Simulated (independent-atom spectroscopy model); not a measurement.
X-ray fluorescence of Mg₂Ni₃P

Material: Mg₂Ni₃P, density 5.624 g/cm³ (from a DFT-relaxed cell). Calculated with the Sherman equation for a thick sample under monochromatic light: primary fluorescence only, ideal detector. Only a fixed set of main lines is modelled (Kα, Kβ; from Sc Lℓ, Lη, Lα, Lβ1-4,6,15, Lγ1-3; from Gd Mα and Mβ, which are rough), and Siegbahn partners within 80 eV are merged at their weighted mean. Lines under 1 keV or 0.3 % are left out.

Conditions: 22.163 keV photons, incidence 60°, take-off 40° from the surface.

```
energy (keV)  assignment  relative intensity  depth (μm)
       7.472    Ni Kα1,2               100.0          15
       8.265    Ni Kβ1,3                17.0          19
```

The depth is the 1/e sampling depth of each line in this geometry.

No peak is listed for Mg, P: its lines are not excited, lie outside the range or fall under the cut.
